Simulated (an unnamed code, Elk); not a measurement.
# AlAs by two all-electron programs

```xyz
2
Lattice="0.0000 2.8304 2.8304 2.8304 0.0000 2.8304 2.8304 2.8304 0.0000" Properties=species:S:1:pos:R:3 pbc="T T T"
Al    0.0000    0.0000    0.0000
As    4.2456    4.2456    4.2456
```

Atoms are numbered in the order listed.

The cell is COD entry 1540257, as deposited and not checked against the literature; nothing was relaxed.

All numbers are computed: DFT, PBE, all-electron LAPW, scalar-relativistic (unnamed code); DFT, PBE, all-electron APW+lo, Dirac cores, scalar-relativistic bands (Elk 11.2.3 with local patches).

For LAPW: a Γ-centred 10×10×10 k mesh, Fermi–Dirac smearing of 0.05 eV, basis error target 0.5 meV/atom, no spin polarisation. Elk uses a Γ-centred 9×9×9 k mesh, Fermi–Dirac smearing of 0.0544 eV, R·Kmax = 8 on the mean sphere radius, lmax = 10; local orbitals for empty d or f shells were added to the species files.

Levels are in eV from the valence-band top of each run, named by the unnamed code's filling and matched by band index.

| quantity | unnamed code | Elk | difference |
| --- | --- | --- | --- |
| band gap (eV) | 1.444 | 1.446 | +0.002 |
| third level below zero at U (-0.375, -0.375, 0.250) | -5.166 | -5.166 | 0.000 |
| highest filled level at U (-0.375, -0.375, 0.250) | -1.798 | -1.798 | 0.000 |
| lowest empty level at U (-0.375, -0.375, 0.250) | 2.246 | 2.248 | +0.002 |
| third level below zero at K (-0.375, 0.000, 0.375) | -5.166 | -5.166 | 0.000 |
| highest filled level at K (-0.375, 0.000, 0.375) | -1.798 | -1.798 | 0.000 |
| lowest empty level at K (-0.375, 0.000, 0.375) | 2.246 | 2.248 | +0.002 |
| third level below zero at W (-0.500, -0.250, 0.250) | -5.080 | -5.081 | -0.001 |
| highest filled level at W (-0.500, -0.250, 0.250) | -2.817 | -2.816 | +0.001 |
| lowest empty level at W (-0.500, -0.250, 0.250) | 4.333 | 4.336 | +0.003 |

How closely do the listed levels (all under 8 eV) agree, and where least?

On average within 1 meV; the largest difference is 3 meV, for the lowest empty level at W (-0.500, -0.250, 0.250). Mesh, smearing or basis can differ between the runs, so the differences give a measure of numerical error and don't rank the programs.

Wall time with 2 atoms in the input: unnamed code, 16 s on one thread (processor not recorded). Some hosts were shared with other jobs. The unnamed code was a development build.
